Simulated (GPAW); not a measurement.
# SrNbO3 (Pm-3m) in GPAW: settings compared

Aim: see how the results for SrNbO3 move with the level of theory and the settings. Levels: PBEsol+D3(BJ)+ATM, PBEsol+D4. Tasks: relaxation of cell and atoms.

Everything below comes from runs of GPAW 26.7.0. Logs are shortened: lines on timing, memory, paths and dates and some standing lists are left out, and cuts for length are marked. The log counts tension as positive stress, the text compression.

## 1. Starting point

It takes space group Pm-3m (No. 221, cubic). Conventional cell: a = 4.070 Å, b = 4.070 Å, c = 4.070 Å, α = 90.00°, β = 90.00°, γ = 90.00°. Nb (site symmetry m-3m) has 6 O at 2.03 Å as nearest neighbours. Around Sr (site symmetry m-3m) lie 12 O at 2.88 Å. Around O (site symmetry 4/mmm) lie 2 Nb at 2.03 Å.

The cell comes from a database or a generator and needn't be the stable form of this composition.

## 2. Relaxation of cell and atoms, PBEsol+D3(BJ)+ATM

run.py

```python
from ase import Atoms
from ase.calculators.mixing import SumCalculator
from ase.filters import FrechetCellFilter
from ase.io import write
from ase.optimize import BFGS
from dftd3.ase import DFTD3
from gpaw import GPAW, PW, setup_paths

setup_paths.insert(0, '.')

atoms = Atoms(['Nb', 'Sr', 'O', 'O', 'O'],
              cell=[[4.0696897567, 0.0, 0.0],
                    [0.0, 4.0696897567, 0.0],
                    [0.0, 0.0, 4.0696897567]],
              scaled_positions=[[0.0, 0.0, 0.0],
                                [0.5, 0.5, 0.5],
                                [0.5, 0.0, 0.0],
                                [0.0, 0.0, 0.5],
                                [0.0, 0.5, 0.0]],
              pbc=True)

calc = GPAW(mode=PW(800),
            xc='PBEsol',
            kpts={'size': (6, 6, 6), 'gamma': True},
            occupations={'name': 'fermi-dirac', 'width': 0.05},
            nbands=37,
            convergence={'density': 1e-05, 'forces': 0.0001},
            maxiter=150,
            txt='gpaw.txt')
atoms.calc = SumCalculator([calc, DFTD3(damping='d3bj', params_tweaks=dict(method='pbesol', atm=True))])
opt = BFGS(FrechetCellFilter(atoms), trajectory='relax.traj', logfile='-')
done = opt.run(fmax=0.02, steps=60)
calc.write('gs.gpw')
write('result.traj', atoms)
print('Converged:', done)
print('Cell:', atoms.cell.cellpar().round(4))
print('Volume:', round(atoms.get_volume(), 4))
print(atoms.get_scaled_positions().round(5))
```

Potentials or basis: PAW data sets generated in the run's folder for this functional, pw.

Launch:

```
$ gpaw-setup -f PBEsol Nb O Sr
$ OMP_NUM_THREADS=1 python run.py
```

gpaw.txt:

```text
__  _  _
 | _ |_)|_||  |
 |__||  | ||/\| - 26.7.0

Input parameters:
  mode=PW(ecut=800.0),
  convergence={'density': 1e-05, 'forces': 0.0001},
  kpts=MonkhorstPack(size=(6, 6, 6), gamma=True),
  maxiter=150,
  nbands=37,
  occupations=Occupations(name='fermi-dirac', width=0.05),
  xc=XC(name='PBEsol')

Diagonalizing LCAO Hamiltonian
Converting LCAO to pw mode
   .---------.
  /|         |
 * |         |
 | |         |
 | |   Sr    |
 O .---------.
 |O         /
 Nb---O----*

Atoms  # Å, Bohr magnetons
|   | symbol |        x |        y |        z |    initial magnetic moments |
|---|--------|----------|----------|----------|-----------------------------|
| 0 |     Nb | 0.000000 | 0.000000 | 0.000000 | ( 0.0000,  0.0000,  0.0000) |
| 1 |     Sr | 2.034845 | 2.034845 | 2.034845 | ( 0.0000,  0.0000,  0.0000) |
| 2 |      O | 2.034845 | 0.000000 | 0.000000 | ( 0.0000,  0.0000,  0.0000) |
| 3 |      O | 0.000000 | 0.000000 | 2.034845 | ( 0.0000,  0.0000,  0.0000) |
| 4 |      O | 0.000000 | 2.034845 | 0.000000 | ( 0.0000,  0.0000,  0.0000) |

Unit cell  # Å
| periodic |        x |        y |        z |  lengths |    angles |
|----------|----------|----------|----------|----------|-----------|
|      yes | 4.069690 | 0.000000 | 0.000000 | 4.069690 | 90.000000 |
|      yes | 0.000000 | 4.069690 | 0.000000 | 4.069690 | 90.000000 |
|      yes | 0.000000 | 0.000000 | 4.069690 | 4.069690 | 90.000000 |

Number of symmetries: 48
Symmetry operations  # r_c * U_cc + t_c -> r_c
|    | kind |            matrix            |
|----|------|------------------------------|
|  0 |  E   |  1, 0, 0,  0, 1, 0,  0, 0, 1 |
|  1 |  σ   |  1, 0, 0,  0, 1, 0,  0, 0,-1 |
|  2 |  σ   |  1, 0, 0,  0, 0, 1,  0, 1, 0 |
|  3 |  C4  |  1, 0, 0,  0, 0, 1,  0,-1, 0 |
|  4 |  C4  |  1, 0, 0,  0, 0,-1,  0, 1, 0 |
|  5 |  σ   |  1, 0, 0,  0, 0,-1,  0,-1, 0 |
|  6 |  σ   |  1, 0, 0,  0,-1, 0,  0, 0, 1 |
|  7 |  C2  |  1, 0, 0,  0,-1, 0,  0, 0,-1 |
|  8 |  σ   |  0, 1, 0,  1, 0, 0,  0, 0, 1 |
[... 197 lines left out ...]
SCF iterations
|iter     | |      energy | eigst |  dens |force |
|---------|-|-------------|-------|-------|------|
|iter:   1| |  -49.542163 | +0.37 |       |      |
|iter:   2| |  -47.985036 | -1.29 | -0.87 |      |
|iter:   3| |  -43.964514 | -0.77 | -0.94 |      |
|iter:   4| |  -43.912869 | -2.75 | -1.53 |      |
|iter:   5| |  -43.906977 | -3.27 | -1.74 |      |
|iter:   6| |  -43.907697c| -4.55 | -2.42 |      |
|iter:   7| |  -43.907747c| -5.41 | -3.05 |      |
|iter:   8| |  -43.907752c| -7.00 | -3.67 |      |
|iter:   9| |  -43.907753c| -7.83c| -4.19 |      |
|iter:  10| |  -43.907753c| -8.50c| -5.15c|      |
|iter:  11| |  -43.907753c| -8.90c| -5.68c|-23.02c|

Converged in 11 steps
Energy contributions relative to reference atoms: (reference = -196395.098453)

Energy contributions:
  Kinetic:          23.336865
  Coulomb:         -31.683693
  Zero:              0.073575
  External:          0.000000
  Xc:              -35.627836
  Entropy:          -0.013330
  Spinorbit:         0.000000
  ----------------------------
  Free energy:     -43.914418
  Extrapolated:    -43.907753
[... 28 lines left out ...]
No gap
No difference between direct/indirect transitions

Stress tensor  # eV/Ang^3
|         x |         y |        z |
|-----------|-----------|----------|
|  0.046779 | -0.000000 | 0.000000 |
| -0.000000 |  0.046779 | 0.000000 |
|  0.000000 |  0.000000 | 0.046779 |

Forces  # eV/Ang
|        x |        y |       z |
|----------|----------|---------|
|  0.00000 |  0.00000 | 0.00000 |  # Nb   0
| -0.00000 |  0.00000 | 0.00000 |  # Sr   1
|  0.00000 |  0.00000 | 0.00000 |  # O    2
| -0.00000 | -0.00000 | 0.00000 |  # O    3
| -0.00000 |  0.00000 | 0.00000 |  # O    4

Interpolating wave functions to new cell

              Sr
       O
         O
       Nb   O

Atoms  # Å, Bohr magnetons
|   | symbol |        x |        y |         z |    initial magnetic moments |
|---|--------|----------|----------|-----------|-----------------------------|
| 0 |     Nb | 0.000000 | 0.000000 | -0.000000 | ( 0.0000,  0.0000,  0.0000) |
| 1 |     Sr | 2.029896 | 2.029896 |  2.029896 | ( 0.0000,  0.0000,  0.0000) |
| 2 |      O | 2.029896 | 0.000000 | -0.000000 | ( 0.0000,  0.0000,  0.0000) |
| 3 |      O | 0.000000 | 0.000000 |  2.029896 | ( 0.0000,  0.0000,  0.0000) |
| 4 |      O | 0.000000 | 2.029896 |  0.000000 | ( 0.0000,  0.0000,  0.0000) |

Unit cell  # Å
| periodic |         x |        y |         z |  lengths |    angles |
|----------|-----------|----------|-----------|----------|-----------|
|      yes |  4.059793 | 0.000000 | -0.000000 | 4.059793 | 90.000000 |
|      yes |  0.000000 | 4.059793 |  0.000000 | 4.059793 | 90.000000 |
|      yes | -0.000000 | 0.000000 |  4.059793 | 4.059793 | 90.000000 |

Number of symmetries: 48
Symmetry operations  # r_c * U_cc + t_c -> r_c
|    | kind |            matrix            |
|----|------|------------------------------|
|  0 |  E   |  1, 0, 0,  0, 1, 0,  0, 0, 1 |
|  1 |  σ   |  1, 0, 0,  0, 1, 0,  0, 0,-1 |
|  2 |  σ   |  1, 0, 0,  0, 0, 1,  0, 1, 0 |
|  3 |  C4  |  1, 0, 0,  0, 0, 1,  0,-1, 0 |
|  4 |  C4  |  1, 0, 0,  0, 0,-1,  0, 1, 0 |
|  5 |  σ   |  1, 0, 0,  0, 0,-1,  0,-1, 0 |
|  6 |  σ   |  1, 0, 0,  0,-1, 0,  0, 0, 1 |
|  7 |  C2  |  1, 0, 0,  0,-1, 0,  0, 0,-1 |
|  8 |  σ   |  0, 1, 0,  1, 0, 0,  0, 0, 1 |
[... 197 lines left out ...]
SCF iterations
|iter     | |      energy | eigst |  dens |force |
|---------|-|-------------|-------|-------|------|
|iter:   1| |  -43.937983 | -2.30 |       |      |
|iter:   2| |  -43.935688 | -4.65 | -2.22 |      |
|iter:   3| |  -43.928539c| -3.61 | -2.27 |      |
|iter:   4| |  -43.928567c| -5.15 | -3.06 |      |
|iter:   5| |  -43.928623c| -6.18 | -3.55 |      |
|iter:   6| |  -43.928644c| -6.95 | -3.83 |      |
|iter:   7| |  -43.928647c| -7.36 | -4.25 |      |
|iter:   8| |  -43.928647c| -8.66c| -5.41c|      |
|iter:   9| |  -43.928647c| -9.52c| -5.86c|-24.12c|

Converged in 9 steps
Energy contributions relative to reference atoms: (reference = -196395.098453)

Energy contributions:
  Kinetic:          25.187060
  Coulomb:         -33.167829
  Zero:              0.059521
  External:          0.000000
  Xc:              -36.000799
  Entropy:          -0.013199
  Spinorbit:         0.000000
  ----------------------------
  Free energy:     -43.935246
  Extrapolated:    -43.928647
[... 31 lines left out ...]
Stress tensor  # eV/Ang^3
|        x |        y |        z |
|----------|----------|----------|
| 0.039610 | 0.000000 | 0.000000 |
| 0.000000 | 0.039610 | 0.000000 |
| 0.000000 | 0.000000 | 0.039610 |

Forces  # eV/Ang
|        x |        y |       z |
|----------|----------|---------|
|  0.00000 |  0.00000 | 0.00000 |  # Nb   0
|  0.00000 |  0.00000 | 0.00000 |  # Sr   1
| -0.00000 |  0.00000 | 0.00000 |  # O    2
|  0.00000 |  0.00000 | 0.00000 |  # O    3
|  0.00000 | -0.00000 | 0.00000 |  # O    4

Interpolating wave functions to new cell

              Sr
       O
         O
       Nb   O

Atoms  # Å, Bohr magnetons
|   | symbol |         x |         y |         z |    initial magnetic moments |
|---|--------|-----------|-----------|-----------|-----------------------------|
| 0 |     Nb |  0.000000 | -0.000000 | -0.000000 | ( 0.0000,  0.0000,  0.0000) |
| 1 |     Sr |  1.992747 |  1.992747 |  1.992747 | ( 0.0000,  0.0000,  0.0000) |
| 2 |      O |  1.992747 |  0.000000 |  0.000000 | ( 0.0000,  0.0000,  0.0000) |
| 3 |      O | -0.000000 | -0.000000 |  1.992747 | ( 0.0000,  0.0000,  0.0000) |
| 4 |      O |  0.000000 |  1.992747 | -0.000000 | ( 0.0000,  0.0000,  0.0000) |

Unit cell  # Å
| periodic |         x |         y |         z |  lengths |    angles |
|----------|-----------|-----------|-----------|----------|-----------|
|      yes |  3.985495 |  0.000000 |  0.000000 | 3.985495 | 90.000000 |
|      yes |  0.000000 |  3.985495 | -0.000000 | 3.985495 | 90.000000 |
|      yes | -0.000000 | -0.000000 |  3.985495 | 3.985495 | 90.000000 |

Number of symmetries: 48
Symmetry operations  # r_c * U_cc + t_c -> r_c
|    | kind |            matrix            |
|----|------|------------------------------|
|  0 |  E   |  1, 0, 0,  0, 1, 0,  0, 0, 1 |
|  1 |  σ   |  1, 0, 0,  0, 1, 0,  0, 0,-1 |
|  2 |  σ   |  1, 0, 0,  0, 0, 1,  0, 1, 0 |
|  3 |  C4  |  1, 0, 0,  0, 0, 1,  0,-1, 0 |
|  4 |  C4  |  1, 0, 0,  0, 0,-1,  0, 1, 0 |
|  5 |  σ   |  1, 0, 0,  0, 0,-1,  0,-1, 0 |
|  6 |  σ   |  1, 0, 0,  0,-1, 0,  0, 0, 1 |
|  7 |  C2  |  1, 0, 0,  0,-1, 0,  0, 0,-1 |
|  8 |  σ   |  0, 1, 0,  1, 0, 0,  0, 0, 1 |
[... 197 lines left out ...]
SCF iterations
|iter     | |      energy | eigst |  dens |force |
|---------|-|-------------|-------|-------|------|
|iter:   1| |  -44.501418 | -0.58 |       |      |
|iter:   2| |  -44.373813 | -2.95 | -1.35 |      |
|iter:   3| |  -43.960596 | -1.88 | -1.40 |      |
|iter:   4| |  -43.958060 | -3.35 | -2.17 |      |
|iter:   5| |  -43.960488c| -4.44 | -2.75 |      |
|iter:   6| |  -43.961569c| -5.28 | -3.02 |      |
|iter:   7| |  -43.961716c| -5.73 | -3.46 |      |
|iter:   8| |  -43.961717c| -8.20c| -4.55 |      |
|iter:   9| |  -43.961717c| -8.27c| -4.98 |      |
|iter:  10| |  -43.961717c| -9.22c| -5.91c|      |
|iter:  11| |  -43.961717c|-10.08c| -6.76c|-24.31c|

Converged in 11 steps
Energy contributions relative to reference atoms: (reference = -196395.098453)

Energy contributions:
  Kinetic:          40.270193
  Coulomb:         -45.215883
  Zero:             -0.059872
  External:          0.000000
  Xc:              -38.950018
  Entropy:          -0.012275
  Spinorbit:         0.000000
  ----------------------------
  Free energy:     -43.967854
  Extrapolated:    -43.961717
[... 28 lines left out ...]
No gap
No difference between direct/indirect transitions

Stress tensor  # eV/Ang^3
|         x |         y |         z |
|-----------|-----------|-----------|
| -0.023059 |  0.000000 | -0.000000 |
|  0.000000 | -0.023059 | -0.000000 |
| -0.000000 | -0.000000 | -0.023059 |

Forces  # eV/Ang
|        x |        y |        z |
|----------|----------|----------|
|  0.00000 | -0.00000 | -0.00000 |  # Nb   0
|  0.00000 |  0.00000 |  0.00000 |  # Sr   1
| -0.00000 | -0.00000 | -0.00000 |  # O    2
|  0.00000 | -0.00000 |  0.00000 |  # O    3
|  0.00000 | -0.00000 | -0.00000 |  # O    4

Interpolating wave functions to new cell

              Sr
       O
         O
       Nb   O

Atoms  # Å, Bohr magnetons
|   | symbol |         x |         y |         z |    initial magnetic moments |
|---|--------|-----------|-----------|-----------|-----------------------------|
| 0 |     Nb |  0.000000 | -0.000000 | -0.000000 | ( 0.0000,  0.0000,  0.0000) |
| 1 |     Sr |  1.995449 |  1.995449 |  1.995449 | ( 0.0000,  0.0000,  0.0000) |
| 2 |      O |  1.995449 |  0.000000 |  0.000000 | ( 0.0000,  0.0000,  0.0000) |
| 3 |      O | -0.000000 | -0.000000 |  1.995449 | ( 0.0000,  0.0000,  0.0000) |
| 4 |      O |  0.000000 |  1.995449 | -0.000000 | ( 0.0000,  0.0000,  0.0000) |

Unit cell  # Å
| periodic |         x |         y |         z |  lengths |    angles |
|----------|-----------|-----------|-----------|----------|-----------|
|      yes |  3.990899 |  0.000000 |  0.000000 | 3.990899 | 90.000000 |
|      yes |  0.000000 |  3.990899 | -0.000000 | 3.990899 | 90.000000 |
|      yes | -0.000000 | -0.000000 |  3.990899 | 3.990899 | 90.000000 |

Number of symmetries: 48
Symmetry operations  # r_c * U_cc + t_c -> r_c
|    | kind |            matrix            |
|----|------|------------------------------|
|  0 |  E   |  1, 0, 0,  0, 1, 0,  0, 0, 1 |
|  1 |  σ   |  1, 0, 0,  0, 1, 0,  0, 0,-1 |
|  2 |  σ   |  1, 0, 0,  0, 0, 1,  0, 1, 0 |
|  3 |  C4  |  1, 0, 0,  0, 0, 1,  0,-1, 0 |
|  4 |  C4  |  1, 0, 0,  0, 0,-1,  0, 1, 0 |
|  5 |  σ   |  1, 0, 0,  0, 0,-1,  0,-1, 0 |
|  6 |  σ   |  1, 0, 0,  0,-1, 0,  0, 0, 1 |
|  7 |  C2  |  1, 0, 0,  0,-1, 0,  0, 0,-1 |
|  8 |  σ   |  0, 1, 0,  1, 0, 0,  0, 0, 1 |
[... 197 lines left out ...]
SCF iterations
|iter     | |      energy | eigst |  dens |force |
|---------|-|-------------|-------|-------|------|
|iter:   1| |  -43.969800 | -2.79 |       |      |
|iter:   2| |  -43.969150 | -5.20 | -2.49 |      |
|iter:   3| |  -43.967108c| -4.14 | -2.54 |      |
|iter:   4| |  -43.967135c| -5.76 | -3.33 |      |
|iter:   5| |  -43.967155c| -6.73 | -3.79 |      |
|iter:   6| |  -43.967161c| -7.51c| -4.10 |      |
|iter:   7| |  -43.967162c| -7.98c| -4.52 |      |
|iter:   8| |  -43.967162c| -9.28c| -5.67c|      |
|iter:   9| |  -43.967162c|-10.10c| -6.11c|-24.62c|

Converged in 9 steps
Energy contributions relative to reference atoms: (reference = -196395.098453)

Energy contributions:
  Kinetic:          39.098013
  Coulomb:         -44.282223
  Zero:             -0.050470
  External:          0.000000
  Xc:              -38.726313
  Entropy:          -0.012339
  Spinorbit:         0.000000
  ----------------------------
  Free energy:     -43.973332
  Extrapolated:    -43.967162
[... 28 lines left out ...]
No gap
No difference between direct/indirect transitions

Stress tensor  # eV/Ang^3
|         x |         y |         z |
|-----------|-----------|-----------|
| -0.017929 |  0.000000 | -0.000000 |
|  0.000000 | -0.017929 | -0.000000 |
| -0.000000 | -0.000000 | -0.017929 |

Forces  # eV/Ang
|        x |        y |        z |
|----------|----------|----------|
| -0.00000 |  0.00000 | -0.00000 |  # Nb   0
| -0.00000 | -0.00000 |  0.00000 |  # Sr   1
| -0.00000 | -0.00000 |  0.00000 |  # O    2
|  0.00000 |  0.00000 | -0.00000 |  # O    3
| -0.00000 |  0.00000 |  0.00000 |  # O    4

# Writing to gs.gpw (mode='')
```

Wall time 4.1 min (1 thread of AMD EPYC 7R43 (Zen 3), shared host); peak memory 0.28 GiB.

What came out:

| Property | Result |
| --- | --- |
| Free energy | -45.1791 eV |
| Relaxed volume | 12.71 Å³/atom |
| Relaxed cell | a = 3.991 Å, b = 3.991 Å, c = 3.991 Å, α = 90.00°, β = 90.00°, γ = 90.00° |
| Space group after relaxing (to 0.05 Å) | Pm-3m (No. 221) |
| Energy gained by relaxing | 25.2 meV/atom |
| Ionic steps | 4 |
| Pressure after relaxing | 0.0 GPa |
| Band gap on the k mesh | none (metal or under the smearing width) |
| Dispersion energy per atom | -0.241 eV |

Step by step:
```tsv
step	energy change (eV)	largest force (eV/Å)	pressure (GPa)	volume (Å³)
1	0.0000	0.0000	-10.13	67.40
2	-0.0290	0.0000	-9.01	66.91
3	-0.1252	0.0000	0.75	63.31
4	-0.1260	0.0000	-0.05	63.56
```

Final structure:
```cif
data_structure
_symmetry_space_group_name_H-M 'P 1'
_symmetry_Int_Tables_number 1
_cell_length_a 3.9909
_cell_length_b 3.9909
_cell_length_c 3.9909
_cell_angle_alpha 90.000
_cell_angle_beta 90.000
_cell_angle_gamma 90.000
_cell_volume 63.56
loop_
_atom_site_label
_atom_site_type_symbol
_atom_site_fract_x
_atom_site_fract_y
_atom_site_fract_z
_atom_site_occupancy
Nb1 Nb 0.00000 0.00000 0.00000 1
Sr1 Sr 0.50000 0.50000 0.50000 1
O1 O 0.50000 0.00000 0.00000 1
O2 O 0.00000 0.00000 0.50000 1
O3 O 0.00000 0.50000 0.00000 1
```

Caveat: the real-space grid changes only in steps as the cell moves; an odd number of electrons without spin polarisation forces a metal; a magnetic or distorted state may lie lower; pairwise dispersion overbinds metals, which lowers pressure and volume.

[end of part 1 of 2]
